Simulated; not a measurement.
## GaP, space group P6_3mc: a calculation of the dielectric tensor and Born charges, step by step

With the program through its Python package.

Notebook, run cell by cell (the value of a cell's last expression is shown):

In [1]:
```python
from dataclasses import dataclass
import warnings

import dft as az
import numpy as np
```

In [2]:
```python
@dataclass(frozen=True)
class Settings:
    vdw: str = "d3bj"
    mesh: tuple[int, ...] = (6, 6, 4)
    occupations: str = "fixed"
```

In [3]:
```python
settings = Settings()

warnings.simplefilter("ignore", az.DeckWarning)
```

In [4]:
```python
vectors = np.array([
    [3.841719, 0.0, 0.0],
    [-1.920859, 3.327026, 0.0],
    [0.0, 0.0, 6.332933],
])
gap = (
    az.Lattice.of(vectors)
    .atom("Ga", (2 / 3, 1 / 3, 0.500054))
    .atom("Ga", (1 / 3, 2 / 3, 5.4e-05))
    .atom("P", (2 / 3, 1 / 3, 0.873946))
    .atom("P", (1 / 3, 2 / 3, 0.373946))
)
```

In [5]:
```python
gap.resolved().sites[-1]
```
Out [5]:
```text
Site(symbol='P', position=(0.3333333333333333, 0.6666666666666666, 0.373946), moment=None, axis=None, held=None, saved=None)
```

In [6]:
```python
# an insulator: whole occupations
calculation = (
    gap.calculation()
    .functional(az.Functional.PBESOL, dispersion=settings.vdw)
    .pseudopotentials("paw")
    .kpoints(*settings.mesh)  # sampling of the Brillouin zone
    .occupations(settings.occupations)
    .dielectric()
)
res = calculation.run(threads=1, pin="off")
response = res.dielectric
eps = np.asarray(response.eps_inf)

print("eps_inf")
print(np.round(eps, 3) + 0.0)
for site, z in zip(res.lattice.sites, response.zstar_e):
    print(f"{site.symbol:2s} Z* trace/3 = {np.trace(z) / 3:+.3f} e")
print(f"charge neutrality missed by {response.zstar_sum_residual_pre_e:.4f} e before the sum rule")
```
```text
eps_inf
[[10.279  0.     0.   ]
 [ 0.    10.279  0.   ]
 [ 0.     0.    10.703]]
Ga Z* trace/3 = +2.063 e
Ga Z* trace/3 = +2.063 e
P  Z* trace/3 = -2.063 e
P  Z* trace/3 = -2.063 e
charge neutrality missed by 0.0034 e before the sum rule
```

What to keep in mind:
- With fixed filling the reported Fermi level is the top filled level among the k-points of the SCF.
- Averages over directions belong to no single polarisation, least of all in layered crystals.
- Pressure is positive in compression.
- This cell is a computed structure, which may not be the phase found in nature.
- This is the electronic (clamped-ion) response; a semilocal gap that is too small tends to raise it. The typed mesh is that of the SCF; the response is solved on denser meshes that the run picks.
- Timing: 2.5 min on 1 thread of Intel(R) Xeon(R) Processor @ 2.30GHz, on a shared host, peak memory 1.7 GiB.
